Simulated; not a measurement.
VO2:

```
V O
1.0
     2.51207   -1.53360    0.00000
     2.51207    1.53360    0.00000
    -1.55291    0.00000    4.80323
V O
1 2
Direct
  0.00000 0.00000 0.00000
  0.26167 0.26167 0.79892
  0.73833 0.73833 0.20108
```

The cell comes from a database or a generator and needn't be the stable form of this composition.

| Item | Value |
| --- | --- |
| Program | unnamed code |
| Task | relaxation of cell and atoms |
| Functional | PBE |
| Potentials or basis | built-in PAW |
| Cutoff | 420 eV (not typed: the program's choice for these potentials) |
| k mesh | 10 × 10 × 6 |
| Occupations | fermi-dirac, width 0.05 eV |
| Spin | collinear spin, ferromagnetic start |
| Starting moments | [2.0, 0.0, 0.0] μB |

At the start: volume 12.34 Å³/atom.

Q: Where does the relaxation end?

A: It ends after 29 steps and the volume is 13.05 Å³/atom (+5.8 %); space group R-3m (No. 166, to 0.05 Å); moment 1.00 μB per cell.

Step by step:
```
step  energy change (eV)  largest force (eV/Å)  volume (Å³)
   1              0.0000                0.5101        37.01
   2             -0.0515                0.3137        36.60
   3             -0.0872                0.3750        36.36
   4             -0.0981                0.1858        36.21
   5             -0.1018                0.0238        36.33
   6             -0.1023                0.0020        36.25
   7             -0.1023                0.0012        36.24
   8             -0.1047                0.0013        36.24
   9             -0.1042                0.0095        36.62
  10             -0.1031                0.0063        36.93
  11             -0.1031                0.0003        36.93
  12             -0.1072                0.0001        36.93
  13             -0.1061                0.0013        37.31
  14             -0.1054                0.0095        37.49
  15             -0.1053                0.0011        37.50
  16             -0.1083                0.0009        37.50
  17             -0.1072                0.0017        37.82
  18             -0.1061                0.0014        38.06
  19             -0.1091                0.0016        38.06
  20             -0.1078                0.0020        38.38
  21             -0.1072                0.0004        38.51
  22             -0.1094                0.0005        38.51
  23             -0.1084                0.0004        38.75
  24             -0.1081                0.0001        38.82
  25             -0.1096                0.0001        38.82
  26             -0.1088                0.0010        39.01
  27             -0.1097                0.0010        39.01
  28             -0.1090                0.0011        39.16
  29             -0.1097                0.0010        39.16
```

Final structure:
```
V O
1.0
     2.49807   -1.44233   -0.02013
     2.49807    1.44233   -0.02013
    -1.58275    0.00000    5.44672
V O
1 2
Direct
  0.00000 0.00000 0.00000
  0.27367 0.27367 0.81675
  0.72633 0.72633 0.18325
```

Caveat: the plane-wave basis is chosen anew once the cell has moved, so the energies of steps on either side of that aren't comparable; the pressure holds a Pulay correction of +0.7 GPa for the finite cutoff.

The PBE cell relaxation behind this (3 atoms in its input) took 3.5 min of wall time on 2 threads of Arm Neoverse V1, with a peak memory of 0.47 GiB. The command was `dft run input.yaml --threads 2 --pin off --max-ram 5632MiB --backend cpu --events-out ev --progress --plain --runs-dir out`. The host was shared with other jobs. The program was a development build.
